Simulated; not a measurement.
# Li2Si2O5: from the listed structure to its properties, part 2 of 4

This session takes Li2Si2O5 and sets out to find the equilibrium cell and compute bands, density of states and charges.

DFT PBE, scalar-relativistic, plane waves, PAW. The steps go on from the part before.

## Step 3: A loose first relaxation

File input.yaml:

```yaml
crystal:
  lattice:
    - [2.9035, -7.291, 0.0]
    - [2.9035, 7.291, 0.0]
    - [0.0, 0.0, 4.773]
  atoms:
    - { symbol: Li, position: [0.9066, 0.7902, 0.51] }
    - { symbol: Li, position: [0.0934, 0.2098, 0.51] }
    - { symbol: Li, position: [0.2098, 0.0934, 0.01] }
    - { symbol: Li, position: [0.7902, 0.9066, 0.01] }
    - { symbol: Si, position: [0.49324, 0.19636, 0.50757] }
    - { symbol: Si, position: [0.50676, 0.80364, 0.50757] }
    - { symbol: Si, position: [0.80364, 0.50676, 0.00757] }
    - { symbol: Si, position: [0.19636, 0.49324, 0.00757] }
    - { symbol: O, position: [0.2425, 0.0981, 0.5978] }
    - { symbol: O, position: [0.7575, 0.9019, 0.5978] }
    - { symbol: O, position: [0.9019, 0.7575, 0.0978] }
    - { symbol: O, position: [0.0981, 0.2425, 0.0978] }
    - { symbol: O, position: [0.7301, 0.4547, 0.6716] }
    - { symbol: O, position: [0.2699, 0.5453, 0.6716] }
    - { symbol: O, position: [0.5453, 0.2699, 0.1716] }
    - { symbol: O, position: [0.4547, 0.7301, 0.1716] }
    - { symbol: O, position: [0.5, 0.0, 0.5639] }
    - { symbol: O, position: [0.0, 0.5, 0.0639] }
basis:
  ecutwfc: 420
kpoints:
  mp_grid: { grid: [4, 4, 4] }
hamiltonian:
  xc: pbe
scf:
  occupations: { method: gaussian, width: 0.1 }
output:
  forces: true
  stress: true
  eigenvalues: true
relax:
  adjacent_minimum: "off"
  f_tol: 0.05
  max_steps: 80
  cell: { stress_tol: 0.5 }
```

Started as:

```
$ dft run input.yaml --threads 8 --pin off --max-ram 22528MiB --backend cpu --events-out ev --progress --plain --runs-dir out
```

Log:

```text
Warning: RAYON_NUM_THREADS=8 ignored (pool sized by the plan → 8); use --threads N
Engine: dft, aarch64-unknown-linux-gnu
Pseudopotentials: kind: paw
Pseudopotential: Li, paw, valence charge 3, recommended cutoff 420 eV (normal), Li.paw
Pseudopotential: Si, paw, valence charge 4, recommended cutoff 420 eV (normal), Si.paw
Pseudopotential: O, paw, valence charge 6, recommended cutoff 420 eV (normal), O.paw
Functional definition: PBE
  parameter kappa = 0.804
  parameter beta = 0.06672455060314922
  exchange = pbe_x(kappa = kappa, mu = beta*pi^2/3)
  correlation = pbe_c(beta = beta)
Crystal: 18 atoms, lattice volume = 202.083 Å³
Basis set: ecut = 420 eV, 3935 PW (Γ), exchange–correlation on 108×108×64 points (8 copies of the dense FFT grid, shifted against one another)
Bands: 62, of which v1, the nominal top of the filled ones, is band 44 counted from 1 (43 counted from 0)
Symmetry: 4 space group operations
Space group: Ccc2 (ITA 37), of the structure as read, at distance tolerance 5.9e-5 Å
k-points: 21 of 64 (time reversal used)
Non-local potential: Li, projectors of the file, l = 0: 3, l = 1: 2, l = 2: 1
Non-local potential: Si, projectors of the file, l = 0: 2, l = 1: 2, l = 2: 2
Non-local potential: O, projectors of the file, l = 0: 2, l = 1: 2, l = 2: 1
PAW form: soft (Blöchl's): semilocal exchange-correlation on the pseudo side does not see the compensation charge
PAW one-centre angular grid: Li, 110 points (default); XC on 64 Gauss nodes
PAW one-centre angular grid: Si, 110 points (default); XC on 64 Gauss nodes
PAW one-centre angular grid: O, 110 points (default); XC on 64 Gauss nodes
Initial density: superposition of atomic densities (neutral atoms: chi_scale 0, normalization atom), corrected by the library's trained network
Initial wavefunctions: pseudopotential atomic-orbital guess
Functional: x = pbe(κ = 0.804, μ = 0.2195149727645171), c = pbe(β = 0.06672455060314922)
SCF iter   1: F=—  HF=-9058.667748 eV  |F-HF|=—  |Δ(HF+E_count)|=         —  Δρ=1.52e-3  dr2=4.05e-3  ethr=1.77e-3  ⟨swp⟩=6.5  Hψ=6405  notcnv=0  defer=55
preconditioner: auto → Resta (q_TF=auto, 2.375 Å⁻¹)  ε∞=3.0  [insulator: Δε(μ)=5.457 eV  Ē_g=16.633 eV  σ=0.100 eV  W_gap=1.00  n_scr=44 (ndim 8)  ℏωp=23.4 eV  f_vac=0.112  D(μ)=0.00/eV (n_scr^D=0)  ε∞_Penn≈3.0]
SCF iter   2: F=—  HF=-9058.670429 eV  |F-HF|=—  |Δ(HF+E_count)|=   2.68e-3  Δρ=8.95e-4  dr2=7.77e-4  ethr=4.60e-6  ⟨swp⟩=2.0  Hψ=2296  notcnv=0  defer=72
SCF iter   3: F=—  HF=-9058.670982 eV  |F-HF|=—  |Δ(HF+E_count)|=   5.52e-4  Δρ=3.91e-4  dr2=2.10e-4  ethr=8.83e-7  ⟨swp⟩=2.0  Hψ=1597  notcnv=0  defer=72
SCF iter   4: F=—  HF=-9058.671245 eV  |F-HF|=—  |Δ(HF+E_count)|=   2.63e-4  Δρ=1.36e-4  dr2=3.37e-5  ethr=2.39e-7  ⟨swp⟩=2.0  Hψ=1637  notcnv=0  defer=72
SCF iter   5: F=—  HF=-9058.671032 eV  |F-HF|=—  |Δ(HF+E_count)|=   2.13e-4  Δρ=4.98e-5  dr2=4.56e-6  ethr=3.83e-8  ⟨swp⟩=2.0  Hψ=1974  notcnv=0  defer=72
SCF iter   6: F=—  HF=-9058.671033 eV  |F-HF|=—  |Δ(HF+E_count)|=   1.08e-6  Δρ=1.86e-5  dr2=6.51e-7  ethr=5.18e-9  ⟨swp⟩=2.0  Hψ=1675  notcnv=0  defer=72
SCF iter   7: F=-9058.671034 eV  HF=-9058.671034 eV  |F-HF|=1.52e-8  |Δ(HF+E_count)|=   2.44e-7  Δρ=4.88e-6  dr2=3.62e-8  ethr=1.14e-10  ⟨swp⟩=12.2  Hψ=7516  notcnv=0
SCF 1 converged in 7 iterations: F = -9058.671034 eV  dr2 = 3.62e-8
relax step   1: F+E_penalty+E_count = -9058.67103354 eV  Δ(F+E_penalty+E_count) = +0.000e0 eV  max|allowed force component| = 8.644e-1 eV/Å  Δτ_max = 0.0000 Å  P = +7.139 GPa  Ω = 202.083 Å³  (7 SCF iters, dr2 threshold 1.00e-7 eV, accepted)
Crystal: 18 atoms, lattice volume = 205.568 Å³
Basis set: ecut = 420 eV, 4029 PW (Γ), exchange–correlation on 108×108×64 points (8 copies of the dense FFT grid, shifted against one another)
Initial density: handed on by an earlier stage of this run
Initial wavefunctions: those handed on with the density
iter 1 solved again at ethr=3.67e-5 eV; its pass at ethr=3.10e-3 eV (dr2=3.23e-2 eV) is discarded
SCF iter   1: F=—  HF=-9058.815535 eV  |F-HF|=—  |Δ(HF+E_count)|=         —  Δρ=4.16e-3  dr2=3.22e-2  ethr=3.67e-5  ⟨swp⟩=1.9  Hψ=5431  notcnv=0
preconditioner: auto → Resta (q_TF=auto, 2.369 Å⁻¹)  ε∞=3.0  [insulator: Δε(μ)=5.312 eV  Ē_g=16.430 eV  σ=0.100 eV  W_gap=1.00  n_scr=44 (ndim 8)  ℏωp=23.2 eV  f_vac=0.119  D(μ)=0.00/eV (n_scr^D=0)  ε∞_Penn≈3.0]
SCF iter   2: F=—  HF=-9058.806164 eV  |F-HF|=—  |Δ(HF+E_count)|=   9.37e-3  Δρ=1.42e-3  dr2=3.55e-3  ethr=3.66e-5  ⟨swp⟩=2.0  Hψ=1930  notcnv=0
SCF iter   3: F=—  HF=-9058.805332 eV  |F-HF|=—  |Δ(HF+E_count)|=   8.32e-4  Δρ=6.29e-4  dr2=1.17e-3  ethr=4.04e-6  ⟨swp⟩=2.0  Hψ=2046  notcnv=0
SCF iter   4: F=—  HF=-9058.804889 eV  |F-HF|=—  |Δ(HF+E_count)|=   4.43e-4  Δρ=2.71e-4  dr2=1.35e-4  ethr=1.33e-6  ⟨swp⟩=3.0  Hψ=2148  notcnv=0
SCF iter   5: F=—  HF=-9058.804883 eV  |F-HF|=—  |Δ(HF+E_count)|=   5.71e-6  Δρ=9.15e-5  dr2=1.87e-5  ethr=1.54e-7  ⟨swp⟩=2.0  Hψ=1930  notcnv=0
SCF iter   6: F=-9058.804895 eV  HF=-9058.804893 eV  |F-HF|=1.74e-6  |Δ(HF+E_count)|=   1.04e-5  Δρ=2.04e-5  dr2=1.06e-6  ethr=2.05e-9  ⟨swp⟩=8.1  Hψ=7153  notcnv=0
SCF 2 converged in 6 iterations: F = -9058.804895 eV  dr2 = 1.06e-6
relax step   2: F+E_penalty+E_count = -9058.80489513 eV  Δ(F+E_penalty+E_count) = -1.339e-1 eV  max|allowed force component| = 4.492e-1 eV/Å  Δτ_max = 0.0080 Å  P = +3.715 GPa  Ω = 205.568 Å³  energy of the carried Pulay correction = -1.233e-2 eV  (6 SCF iters, dr2 threshold 1.80e-6 eV, accepted)
Crystal: 18 atoms, lattice volume = 209.509 Å³
Basis set: ecut = 420 eV, 4097 PW (Γ), exchange–correlation on 108×108×64 points (8 copies of the dense FFT grid, shifted against one another)
iter 1 solved again at ethr=4.57e-5 eV; its pass at ethr=3.10e-3 eV (dr2=4.02e-2 eV) is discarded
SCF iter   1: F=—  HF=-9058.866903 eV  |F-HF|=—  |Δ(HF+E_count)|=         —  Δρ=4.63e-3  dr2=4.01e-2  ethr=4.57e-5  ⟨swp⟩=2.1  Hψ=5464  notcnv=0  defer=1
preconditioner: auto → Resta (q_TF=auto, 2.361 Å⁻¹)  ε∞=3.0  [insulator: Δε(μ)=5.178 eV  Ē_g=16.231 eV  σ=0.100 eV  W_gap=1.00  n_scr=44 (ndim 8)  ℏωp=22.9 eV  f_vac=0.123  D(μ)=0.00/eV (n_scr^D=0)  ε∞_Penn≈3.0]
SCF iter   2: F=—  HF=-9058.855554 eV  |F-HF|=—  |Δ(HF+E_count)|=   1.13e-2  Δρ=1.63e-3  dr2=4.74e-3  ethr=4.55e-5  ⟨swp⟩=2.0  Hψ=1919  notcnv=0
SCF iter   3: F=—  HF=-9058.854528 eV  |F-HF|=—  |Δ(HF+E_count)|=   1.03e-3  Δρ=7.23e-4  dr2=1.53e-3  ethr=5.38e-6  ⟨swp⟩=2.2  Hψ=2051  notcnv=0
SCF iter   4: F=—  HF=-9058.854062 eV  |F-HF|=—  |Δ(HF+E_count)|=   4.66e-4  Δρ=3.01e-4  dr2=1.71e-4  ethr=1.74e-6  ⟨swp⟩=3.0  Hψ=2130  notcnv=0
SCF iter   5: F=—  HF=-9058.854057 eV  |F-HF|=—  |Δ(HF+E_count)|=   5.63e-6  Δρ=1.07e-4  dr2=2.58e-5  ethr=1.95e-7  ⟨swp⟩=2.0  Hψ=1916  notcnv=0
SCF iter   6: F=-9058.854072 eV  HF=-9058.854070 eV  |F-HF|=2.38e-6  |Δ(HF+E_count)|=   1.29e-5  Δρ=2.45e-5  dr2=1.61e-6  ethr=2.05e-9  ⟨swp⟩=7.7  Hψ=7241  notcnv=0
SCF 3 converged in 6 iterations: F = -9058.854072 eV  dr2 = 1.61e-6
relax step   3: F+E_penalty+E_count = -9058.85407191 eV  Δ(F+E_penalty+E_count) = -4.918e-2 eV  max|allowed force component| = 7.463e-2 eV/Å  Δτ_max = 0.0130 Å  P = +0.132 GPa  Ω = 209.509 Å³  energy of the carried Pulay correction = -2.602e-2 eV  (6 SCF iters, dr2 threshold 1.80e-6 eV, accepted)
Crystal: 18 atoms, lattice volume = 209.691 Å³
iter 1 solved again at ethr=4.39e-7 eV; its pass at ethr=3.10e-3 eV (dr2=3.86e-4 eV) is discarded
SCF iter   1: F=—  HF=-9058.855397 eV  |F-HF|=—  |Δ(HF+E_count)|=         —  Δρ=4.72e-4  dr2=3.94e-4  ethr=4.39e-7  ⟨swp⟩=2.2  Hψ=4434  notcnv=0
preconditioner: auto → Resta (q_TF=auto, 2.361 Å⁻¹)  ε∞=3.0  [insulator: Δε(μ)=5.223 eV  Ē_g=16.252 eV  σ=0.100 eV  W_gap=1.00  n_scr=44 (ndim 8)  ℏωp=22.9 eV  f_vac=0.117  D(μ)=0.00/eV (n_scr^D=0)  ε∞_Penn≈3.0]
SCF iter   2: F=—  HF=-9058.855312 eV  |F-HF|=—  |Δ(HF+E_count)|=   8.51e-5  Δρ=2.22e-4  dr2=9.37e-5  ethr=4.39e-7  ⟨swp⟩=2.4  Hψ=2028  notcnv=0
SCF iter   3: F=—  HF=-9058.855085 eV  |F-HF|=—  |Δ(HF+E_count)|=   2.27e-4  Δρ=8.34e-5  dr2=1.33e-5  ethr=1.06e-7  ⟨swp⟩=2.2  Hψ=1914  notcnv=0
SCF iter   4: F=—  HF=-9058.855083 eV  |F-HF|=—  |Δ(HF+E_count)|=   1.85e-6  Δρ=1.87e-5  dr2=7.22e-7  ethr=1.51e-8  ⟨swp⟩=2.0  Hψ=1932  notcnv=0
SCF iter   5: F=-9058.855083 eV  HF=-9058.855083 eV  |F-HF|=1.36e-8  |Δ(HF+E_count)|=   4.86e-7  Δρ=7.22e-6  dr2=9.89e-8  ethr=3.96e-10  ⟨swp⟩=8.0  Hψ=5851  notcnv=0
SCF 4 converged in 5 iterations: F = -9058.855083 eV  dr2 = 9.89e-8
relax step   4: F+E_penalty+E_count = -9058.85508325 eV  Δ(F+E_penalty+E_count) = -1.011e-3 eV  max|allowed force component| = 4.680e-2 eV/Å  Δτ_max = 0.0044 Å  P = -0.080 GPa  Ω = 209.691 Å³  energy of the carried Pulay correction = -2.665e-2 eV  (5 SCF iters, dr2 threshold 3.48e-7 eV, accepted)
Basis set: ecut = 420 eV, 4097 PW (Γ), exchange–correlation on 108×108×72 points (8 copies of the dense FFT grid, shifted against one another)
Initial wavefunctions: pseudopotential atomic-orbital guess (no wavefunctions were taken with the density)
iter 1 solved again at ethr=2.85e-7 eV; its pass at ethr=3.10e-3 eV (dr2=2.51e-4 eV) is discarded
SCF iter   1: F=—  HF=-9058.886854 eV  |F-HF|=—  |Δ(HF+E_count)|=         —  Δρ=3.74e-4  dr2=3.79e-5  ethr=2.85e-7  ⟨swp⟩=3.5  Hψ=9870  notcnv=0
preconditioner: auto → Resta (q_TF=auto, 2.361 Å⁻¹)  ε∞=3.0  [insulator: Δε(μ)=5.225 eV  Ē_g=16.254 eV  σ=0.100 eV  W_gap=1.00  n_scr=44 (ndim 8)  ℏωp=22.9 eV  f_vac=0.117  D(μ)=0.00/eV (n_scr^D=0)  ε∞_Penn≈3.0]
SCF iter   2: F=—  HF=-9058.887949 eV  |F-HF|=—  |Δ(HF+E_count)|=   1.09e-3  Δρ=1.78e-4  dr2=9.53e-6  ethr=4.31e-8  ⟨swp⟩=2.0  Hψ=2047  notcnv=0
SCF iter   3: F=—  HF=-9058.888235 eV  |F-HF|=—  |Δ(HF+E_count)|=   2.86e-4  Δρ=6.34e-5  dr2=9.71e-7  ethr=1.08e-8  ⟨swp⟩=2.1  Hψ=1778  notcnv=0
SCF iter   4: F=—  HF=-9058.888283 eV  |F-HF|=—  |Δ(HF+E_count)|=   4.88e-5  Δρ=5.82e-6  dr2=4.42e-8  ethr=1.10e-9  ⟨swp⟩=2.0  Hψ=2088  notcnv=0
SCF iter   5: F=-9058.888283 eV  HF=-9058.888283 eV  |F-HF|=1.39e-8  |Δ(HF+E_count)|=   4.23e-9  Δρ=1.72e-6  dr2=4.23e-9  ethr=2.05e-11  ⟨swp⟩=8.3  Hψ=4787  notcnv=0
SCF 5 converged in 5 iterations: F = -9058.888283 eV  dr2 = 4.23e-9
relax step   5: F+E_penalty+E_count = -9058.88828348 eV  Δ(F+E_penalty+E_count) = -3.320e-2 eV  max|allowed force component| = 4.684e-2 eV/Å  Δτ_max = 0.0000 Å  P = +0.198 GPa  Ω = 209.691 Å³  stress off target by 2.46e-1 GPa  SCF on the basis re-selected at this cell (its energy is not comparable with the rows above)  (5 SCF iters)
basis re-selected at this cell: Δ(F+E_penalty+E_count) = -3.320e-2 eV, ΔP = +0.278 GPa vs the last step (what re-selecting the basis moved, of the pressure what is left beyond the Pulay correction that the steps carried, after the strain that the cell walked since its last selection, with what the two solves' SCF thresholds leave and, on support functions, any second-order correction that the steps lacked; it is no measure of the basis error at this ecutwfc). The dense FFT grid was sized anew with the basis: this SCF ran on 54×54×36 points, the steps before it on 54×54×32, so part of this shift can come from that change (see relax.cell in the input reference). This SCF's stress stands 2.46e-1 GPa from its target on what of the cell is left free (relax.cell.stress_tol is 5.00e-1 GPa) and its largest allowed force component is 4.68e-2 eV/Å (relax.f_tol is 5.00e-2 eV/Å): within both
SCF converged after 5 iterations
Free energy (F): -9058.888283 eV
Harris-Foulkes:  -9058.888283 eV  (|F-HF|=1.39e-8)
Internal energy: -9058.888283 eV  (E = F + TS)
E sigma→0 (E₀):  -9058.888283 eV
Fermi energy:    5.091940 eV
--- Per-component energies (eV) ---
  E_band       = -636.307693
  E_kinetic    = 2049.893758
  E_local      = -5258.811212  (includes V_loc(G=0)·N_el)
  E_nonlocal   = 443.588075
  E_hartree    = 1877.087839
  E_xc         = -1012.282182
  E_vxc        = -1198.067644  (∫ρ·V_xc dr)
  E_paw        = -3723.956523  (= ΣΔE_a)
  E_vpaw       = -427.112869  (= ΣTr[D̂ρ^β])
  E_aug_tail   = 0.025620  (compensation charges beyond the density's cutoff)
  E_ewald      = -3434.433658
  E_smearing   = -0.000000  (= −TS)
  E_closure    = 0.000000  (closes the sum)
  Σ components = -9058.888283   (vs F -9058.888283, Δ=0.00e0)
--- Forces (eV/Å), atoms counted from 1 ---
  atom   1  Li    -0.00541313    -0.00207615    -0.03554689
  atom   2  Li     0.00541313     0.00207615    -0.03554689
  atom   3  Li     0.00541313    -0.00207615    -0.03554689
  atom   4  Li    -0.00541313     0.00207615    -0.03554689
  atom   5  Si    -0.00928624    -0.00383712    -0.04567703
  atom   6  Si     0.00928624     0.00383712    -0.04567703
  atom   7  Si     0.00928624    -0.00383712    -0.04567703
  atom   8  Si    -0.00928624     0.00383712    -0.04567703
  atom   9  O      0.01603253    -0.00838471     0.04684486
  atom  10  O     -0.01603253     0.00838471     0.04684486
  atom  11  O     -0.01603253    -0.00838471     0.04684486
  atom  12  O      0.01603253     0.00838471     0.04684486
  atom  13  O      0.00355649     0.00068161     0.02106766
  atom  14  O     -0.00355649    -0.00068161     0.02106766
  atom  15  O     -0.00355649     0.00068161     0.02106766
  atom  16  O      0.00355649    -0.00068161     0.02106766
  atom  17  O      0.00000000     0.00000000     0.02664071
  atom  18  O      0.00000000     0.00000000     0.02664071
  max |Σ_I F_I| component: 3.58e-5 eV/Å
--- Stress (GPa, compression-positive) ---
        0.245888       0.000000       0.000000
        0.000000       0.189554       0.000000
        0.000000       0.000000       0.158570
  P = ⅓ Tr σ = 0.1980 GPa (1.980 kbar)
--- Band table (eV; the first three rows and the last of 21) ---
  k-point 0: bands = ["-39.5147", "-39.4927", "-39.4727", "-39.4712", "-16.8857", "-16.4607", "-15.6705", "-15.1956", "-15.1758", "-15.1199", "-13.8260", "-13.7628", "-13.6714", "-13.6458", "-6.0286", "-5.0578", "-4.5626", "-3.2836", "-3.0666", "-2.9629", "-1.7091", "-1.5133", "-1.1163", "-1.0601", "-0.7555", "-0.2374", "-0.2123", "-0.1699", "-0.0594", "0.2873", "0.5711", "0.6843", "0.7441", "0.9333", "1.1708", "1.2078", "1.6293", "1.6560", "1.7175", "1.7626", "2.0796", "2.1280", "2.1463", "2.3864", "7.7035", "10.3584", "11.3095", "11.3787", "11.4243", "11.7213", "11.9673", "12.1882", "12.3101", "12.5169", "12.5391", "12.7848", "12.9406", "13.4789", "14.0649", "14.0770", "14.1566", "14.4431"]
  k-point 1: bands = ["-39.5114", "-39.4959", "-39.4724", "-39.4714", "-16.7314", "-16.3013", "-15.8775", "-15.4025", "-15.1815", "-15.1279", "-13.7907", "-13.7522", "-13.6874", "-13.6677", "-5.8149", "-4.7953", "-4.7288", "-3.3990", "-3.0887", "-2.9287", "-1.6112", "-1.2659", "-1.0529", "-1.0238", "-0.7760", "-0.4129", "-0.3538", "-0.1395", "-0.1211", "0.1493", "0.6752", "0.7284", "0.7919", "0.7961", "1.0528", "1.1510", "1.5595", "1.6419", "1.6953", "1.7275", "2.0976", "2.1149", "2.2806", "2.4364", "8.3926", "10.4174", "11.0468", "11.2763", "11.3008", "11.3458", "11.7381", "11.7677", "11.9240", "12.3370", "12.8274", "12.9717", "13.2583", "13.5309", "13.7747", "14.0812", "14.3814", "14.6920"]
  k-point 2: bands = ["-39.5037", "-39.5037", "-39.4719", "-39.4719", "-16.3301", "-16.3301", "-15.8836", "-15.8836", "-15.1516", "-15.1516", "-13.7238", "-13.7238", "-13.7225", "-13.7225", "-5.3164", "-5.3164", "-4.0438", "-4.0438", "-2.8827", "-2.8827", "-1.2060", "-1.2060", "-0.8666", "-0.8666", "-0.5760", "-0.5760", "-0.4531", "-0.4531", "-0.4291", "-0.4291", "0.7140", "0.7140", "0.9310", "0.9310", "1.0271", "1.0271", "1.5730", "1.5730", "1.6714", "1.6714", "2.1597", "2.1597", "2.4567", "2.4567", "9.8309", "9.8309", "10.8287", "10.8287", "11.0821", "11.0821", "11.5983", "11.5983", "11.6867", "11.6867", "12.9659", "12.9659", "13.8948", "13.8948", "14.1935", "14.1935", "14.3442", "14.3442"]
  k-point 20: bands = ["-39.5037", "-39.5037", "-39.4719", "-39.4719", "-16.3206", "-16.3206", "-15.8980", "-15.8980", "-15.1488", "-15.1488", "-13.7994", "-13.7994", "-13.6414", "-13.6414", "-5.3749", "-5.3749", "-3.9739", "-3.9739", "-2.9020", "-2.9020", "-1.1062", "-1.1062", "-1.0704", "-1.0704", "-0.6190", "-0.6190", "-0.3849", "-0.3849", "0.1788", "0.1788", "0.2005", "0.2005", "0.7093", "0.7093", "1.1500", "1.1500", "1.5135", "1.5135", "1.7152", "1.7152", "2.3360", "2.3360", "2.3600", "2.3600", "10.0758", "10.0758", "10.4994", "10.4994", "11.4426", "11.4426", "11.4963", "11.4963", "11.8522", "11.8522", "12.7545", "12.7545", "13.4064", "13.4064", "13.7820", "13.7820", "14.8952", "14.8952"]
--- Relaxed structure (4 steps of the walk, 4 accepted, 1 SCFs on fresh bases) ---
  F+E_penalty+E_count = -9058.88828348 eV   max|allowed force component| = 4.684e-2 eV/Å   (the final SCF, on the basis selected at the relaxed cell)
  cell:  # Å, volume = 209.6907 Å³
    - [2.937269748002431, -7.381989194994209, 0.0]
    - [2.937269748002431, 7.381989194994209, 0.0]
    - [0.0, 0.0, 4.835395670204696]
  atoms:
    - { symbol: Li, position: [0.9055537720779466, 0.7903888497390267, 0.5051535301974924] }
    - { symbol: Li, position: [0.09444622792205322, 0.2096111502609731, 0.5051535301974924] }
    - { symbol: Li, position: [0.2096111502609731, 0.09444622792205322, 0.005153530197492339] }
    - { symbol: Li, position: [0.7903888497390267, 0.9055537720779466, 0.005153530197492339] }
    - { symbol: Si, position: [0.4921876936711678, 0.19643073453794008, 0.5082141734228738] }
    - { symbol: Si, position: [0.507812306328832, 0.8035692654620599, 0.5082141734228738] }
    - { symbol: Si, position: [0.8035692654620599, 0.507812306328832, 0.008214173422873651] }
    - { symbol: Si, position: [0.19643073453794008, 0.4921876936711678, 0.008214173422873651] }
    - { symbol: O, position: [0.23966805905299257, 0.09678994225256451, 0.6000555112901833] }
    - { symbol: O, position: [0.7603319409470075, 0.9032100577474356, 0.6000555112901833] }
    - { symbol: O, position: [0.9032100577474356, 0.7603319409470075, 0.10005551129018334] }
    - { symbol: O, position: [0.09678994225256451, 0.23966805905299257, 0.10005551129018334] }
    - { symbol: O, position: [0.7298733593504328, 0.45567965497261065, 0.6734576838280546] }
    - { symbol: O, position: [0.27012664064956704, 0.5443203450273894, 0.6734576838280546] }
    - { symbol: O, position: [0.5443203450273894, 0.27012664064956704, 0.17345768382805463] }
    - { symbol: O, position: [0.45567965497261065, 0.7298733593504328, 0.17345768382805463] }
    - { symbol: O, position: [0.5, 0.0, 0.5640782025227923] }
    - { symbol: O, position: [0.0, 0.5, 0.06407820252279216] }
```

It took 19 s on 8 threads of Arm Neoverse V1, shared host; peak memory 0.93 GiB.

Step by step:

```
step  E - E(step 1) (eV/cell)  largest force component (eV/Å)  pressure (GPa)  volume (Å³)
   1                   0.0000                          0.8644            7.14       202.08
   2                  -0.1339                          0.4492            3.72       205.57
   3                  -0.1830                          0.0746            0.13       209.51
   4                  -0.1840                          0.0468           -0.08       209.69
   5                  -0.2172                          0.0468            0.20       209.69
```

Step 1 is the start. Step 5 repeats the geometry before it on a plane-wave basis chosen anew for that cell, so its energy need not be comparable with the rows above.

Lengths and angles in the start's conventional setting:

|  | before | after | change |
| --- | --- | --- | --- |
| a (Å) | 5.807 | 5.875 | +1.2 % |
| b (Å) | 14.582 | 14.764 | +1.2 % |
| c (Å) | 4.773 | 4.835 | +1.3 % |
| volume (Å³/atom) | 11.23 | 11.65 | +3.8 % |
| shortest distance (Å) | 1.565 | 1.594 | +1.9 % |
| space group (0.01 Å) | Ccc2 | Ccc2 | same |

The run keeps the 4 symmetry operations of the start, so it could not have lowered the symmetry.

[end of part 2 of 4]
